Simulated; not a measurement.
Input for the program (plane-wave DFT, PAW):

```yaml
crystal:
  lattice:
    - [1.58314902, 0.9140315129, 5.3746869009]
    - [-1.58314902, 0.9140315129, 5.3746869009]
    - [0.0, -1.8280630258, 5.3746869009]
  atoms:
    - { symbol: Na, position: [0.5, 0.5, 0.5] }
    - { symbol: In, position: [0.0, 0.0, 0.0] }
    - { symbol: O, position: [0.7297574499, 0.7297574499, 0.7297574499] }
    - { symbol: O, position: [0.2702425501, 0.2702425501, 0.2702425501] }
basis:
  ecutwfc: 420
kpoints:
  mp_grid: { grid: [12, 12, 12] }
hamiltonian:
  xc: pbe
scf:
  occupations: { method: gaussian, width: 0.02 }
output:
  forces: true
  stress: true
  eigenvalues: true
  populations: true
```

Command:
```bash
dft run input.yaml --threads 1 --pin off --max-ram 1331MiB --backend cpu --events-out ev --progress --plain --runs-dir out
```

All numbers below come from DFT PBE, scalar-relativistic, plane waves, PAW.

From the run's log, abridged:

```
Pseudopotentials: kind: paw
Pseudopotential: Na, paw, valence charge 9, recommended cutoff 420 eV (normal)
Pseudopotential: In, paw, valence charge 13, recommended cutoff 420 eV (normal)
Pseudopotential: O, paw, valence charge 6, recommended cutoff 420 eV (normal)
Functional definition: PBE
Crystal: 4 atoms, lattice volume = 46.665 Å³
Basis set: ecut = 420 eV, 893 PW (Γ), FFT grids on a1−a3, a2−a3, a3, exchange–correlation on 48×48×80 points (8 copies of the dense FFT grid, shifted against one another)
Bands: 21, of which v1, the nominal top of the filled ones, is band 17 counted from 1 (16 counted from 0)
Symmetry: 12 space group operations
Space group: R-3m (ITA 166), of the structure as read, at distance tolerance 3.6e-5 Å
k-points: 189 of 1728
Initial density: superposition of atomic densities (neutral atoms: chi_scale 0, normalization atom), corrected by the library's trained network
Initial wavefunctions: pseudopotential atomic-orbital guess
Functional: x = pbe(κ = 0.804, μ = 0.21951497), c = pbe(β = 0.06672455)
SCF iter   1: F=—  HF=-8219.954411 eV  |F-HF|=—  |Δ(HF+E_count)|=         —  Δρ=1.59e-3  dr2=1.19e-3  ethr=1.77e-3  ⟨swp⟩=6.1  Hψ=18629  notcnv=0
SCF iter   2: F=—  HF=-8219.954259 eV  |F-HF|=—  |Δ(HF+E_count)|=   1.52e-4  Δρ=8.16e-4  dr2=1.64e-4  ethr=3.49e-6  ⟨swp⟩=2.3  Hψ=9470  notcnv=0
SCF iter   3: F=—  HF=-8219.954307 eV  |F-HF|=—  |Δ(HF+E_count)|=   4.79e-5  Δρ=3.54e-4  dr2=1.98e-5  ethr=4.82e-7  ⟨swp⟩=2.0  Hψ=5623  notcnv=0
SCF iter   4: F=—  HF=-8219.954370 eV  |F-HF|=—  |Δ(HF+E_count)|=   6.31e-5  Δρ=1.41e-4  dr2=4.57e-6  ethr=5.82e-8  ⟨swp⟩=2.1  Hψ=6327  notcnv=0
SCF iter   5: F=—  HF=-8219.954378 eV  |F-HF|=—  |Δ(HF+E_count)|=   7.50e-6  Δρ=2.89e-5  dr2=1.24e-7  ethr=1.35e-8  ⟨swp⟩=2.8  Hψ=6312  notcnv=0
SCF iter   6: F=-8219.954378 eV  HF=-8219.954378 eV  |F-HF|=6.26e-9  |Δ(HF+E_count)|=   5.35e-7  Δρ=4.25e-6  dr2=3.60e-9  ethr=2.94e-10  ⟨swp⟩=5.0  Hψ=16388  notcnv=0
SCF 1 converged in 6 iterations: F = -8219.954378 eV  dr2 = 3.60e-9
SCF converged after 6 iterations
Free energy (F): -8219.954378 eV
Harris-Foulkes:  -8219.954378 eV  (|F-HF|=6.26e-9)
Internal energy: -8219.954378 eV  (E = F + TS)
E sigma→0 (E₀):  -8219.954378 eV
Fermi energy:    9.741127 eV
--- Per-component energies (eV) ---
  E_band       = -150.325972
  E_kinetic    = 726.612237
  E_local      = -2765.993434  (includes V_loc(G=0)·N_el)
  E_nonlocal   = 584.596890
  E_hartree    = 1035.350910
  E_xc         = -404.236062
  E_vxc        = -341.397662  (∫ρ·V_xc dr)
  E_paw        = -4741.473926  (= ΣΔE_a)
  E_vpaw       = -424.852097  (= ΣTr[D̂ρ^β])
  E_aug_tail   = 0.004826  (compensation charges beyond the density's cutoff)
  E_ewald      = -2654.815820
  E_smearing   =  0.000000  (= −TS)
--- Forces (eV/Å), atoms counted from 1 ---
  atom   1  Na     0.00000000     0.00000000     0.00000000
  atom   2  In     0.00000000     0.00000000     0.00000000
  atom   3  O      0.00000000     0.00000000     3.04479303
  atom   4  O      0.00000000     0.00000000    -3.04479303
--- Stress (GPa, compression-positive) ---
       27.736506       0.000000       0.000000
        0.000000      27.736506       0.000000
        0.000000       0.000000      20.921561
  P = ⅓ Tr σ = 25.4649 GPa (254.649 kbar)
--- Band table (eV; the first three rows and the last of 189) ---
  k-point 0: bands = ["-41.3317", "-13.2861", "-13.2024", "-13.2024", "-9.5018", "-7.6884", "-3.7551", "-3.7551", "-3.5446", "-3.1559", "-3.1559", "4.8793", "7.4830", "7.4830", "7.6615", "8.4261", "8.4261", "10.9683", "14.8019", "17.3705", "22.1005"]
  k-point 1: bands = ["-41.3309", "-13.2825", "-13.2137", "-13.2045", "-9.4307", "-7.7627", "-3.7210", "-3.6557", "-3.5211", "-3.1606", "-3.1511", "4.8675", "7.0943", "7.3922", "7.6563", "8.2170", "8.4183", "11.4256", "15.0857", "17.3974", "21.4563"]
  k-point 2: bands = ["-41.3287", "-13.2728", "-13.2441", "-13.2105", "-9.2344", "-7.9439", "-3.6346", "-3.5064", "-3.4250", "-3.1637", "-3.0601", "4.7687", "6.4041", "7.1319", "7.4067", "7.9005", "8.4140", "12.4396", "15.7437", "17.4548", "20.3267"]
  k-point 188: bands = ["-41.3317", "-13.3016", "-13.2024", "-13.2024", "-9.3785", "-7.8347", "-3.7543", "-3.7543", "-3.5047", "-3.1554", "-3.1554", "5.4043", "6.5042", "7.4351", "7.4351", "8.4747", "8.4747", "12.7478", "13.8710", "16.9510", "22.0735"]
--- Löwdin populations: 4 sites ---
  site symbol q [e]
     0     Na      8.2118
     1     In     11.9034
     2      O      6.8835
     3      O      6.8835
  spilling = 0.003467 (of n_electrons = 34.000000)
```

Self-consistency was reached.

Timing: the PBE single point behind this (4 atoms in its input) needed 4.7 s (wall time) on one thread (processor not recorded). The program was a development build.
